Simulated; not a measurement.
Calculated with an electronic-structure code: Th2TeN2, single run

Input:

```yaml
crystal:
  lattice:
    - [0.0, 4.119898, 0.0]
    - [4.119898, 0.0, 0.0]
    - [2.059949, 2.059949, -6.548323]
  atoms:
    - { symbol: Th, position: [0.344, 0.344, 0.312] }
    - { symbol: Th, position: [0.656, 0.656, 0.688] }
    - { symbol: Te, position: [0.0, 0.0, 0.0] }
    - { symbol: "N", position: [0.25, 0.75, 0.5] }
    - { symbol: "N", position: [0.75, 0.25, 0.5] }
  symmetry: { tolerance: 0.0003 }
kpoints:
  mp_grid: { grid: [8, 8, 8], shift: [0, 0, 0] }
magnetization:
  spin_polarized: false
scf:
  occupations: { method: fermi_dirac }
hamiltonian:
  pseudopotentials: { kind: paw }
  xc: pbe
basis:
  ecutwfc: 420
output:
  forces: true
  stress: true
  eigenvalues: true
  write_density: true
  write_potential: true
  elf: true
  volumetric_format: npy
```

The command:

```bash
dft run input.yaml --threads 1 --pin off --max-ram 2560MiB --backend cpu --events-out ev --progress --plain --runs-dir out
```

Origin of the cell: a database entry, scaled a little.

The smearing width isn't typed, so it takes its default of 0.1 eV.

Output (shortened):

```
SCF iter   1: F=—  HF=-34224.077754 eV  Δρ=3.62e-3  dr2=5.76e-3
SCF iter   2: F=—  HF=-34224.081731 eV  Δρ=2.05e-3  dr2=1.98e-3
SCF iter   3: F=—  HF=-34224.084785 eV  Δρ=6.11e-4  dr2=4.92e-4
SCF iter   4: F=—  HF=-34224.084728 eV  Δρ=1.82e-4  dr2=4.17e-5
SCF iter   5: F=—  HF=-34224.084748 eV  Δρ=7.24e-5  dr2=8.29e-6
SCF iter   6: F=—  HF=-34224.084749 eV  Δρ=2.52e-5  dr2=8.55e-7
SCF iter   7: F=-34224.084749 eV  HF=-34224.084749 eV  Δρ=6.18e-6  dr2=4.17e-8
SCF 1 converged in 7 iterations: F = -34224.084749 eV  dr2 = 4.17e-8
SCF converged after 7 iterations
Free energy (F): -34224.084749 eV
Harris-Foulkes:  -34224.084749 eV  (|F-HF|=2.01e-8)
Internal energy: -34224.084577 eV  (E = F + TS)
E sigma→0 (E₀):  -34224.084663 eV
Entropy (-TS):   -0.000172 eV (-0.034 meV/atom)
Fermi energy:    12.743821 eV
--- Per-component energies (eV) ---
  E_band       = -208.082920
  E_kinetic    = 891.622813
  E_local      = -2281.784069  (includes V_loc(G=0)·N_el)
  E_nonlocal   = 100.159071
  E_hartree    = 1103.604963
  E_xc         = -1022.617266
  E_vxc        = -612.530615  (∫ρ·V_xc dr)
  E_paw        = -29015.187063  (= ΣΔE_a)
  E_vpaw       = -512.767100  (= ΣTr[D̂ρ^β])
  E_aug_tail   = 0.000010  (compensation charges beyond the density's cutoff)
  E_ewald      = -3999.883036
  E_smearing   = -0.000172  (= −TS)
  Σ components = -34224.084749   (vs F -34224.084749, Δ=0.00e0)
--- Forces (eV/Å), atoms counted from 1 ---
  atom   1  Th     0.000000     0.000000    -2.491825
  atom   2  Th     0.000000     0.000000     2.491825
  atom   3  Te    -0.000000     0.000000     0.000000
  atom   4  N      0.000000     0.000000     0.000000
  atom   5  N      0.000000     0.000000     0.000000
  max |Σ_I F_I| component: 0.0 eV/Å
--- Stress (GPa, compression-positive) ---
       -5.065088       0.000000       0.000000
        0.000000      -5.065088       0.000000
        0.000000       0.000000      -5.006912
  P = ⅓ Tr σ = -5.0457 GPa (-50.457 kbar)
```

Caveats: no spin-orbit coupling, though heavy elements are present.

The run took 20 s on 1 thread of AMD EPYC 7R43 64-Core Processor (Zen 3), on a shared host, peak memory 0.51 GiB, from the program's own first density.
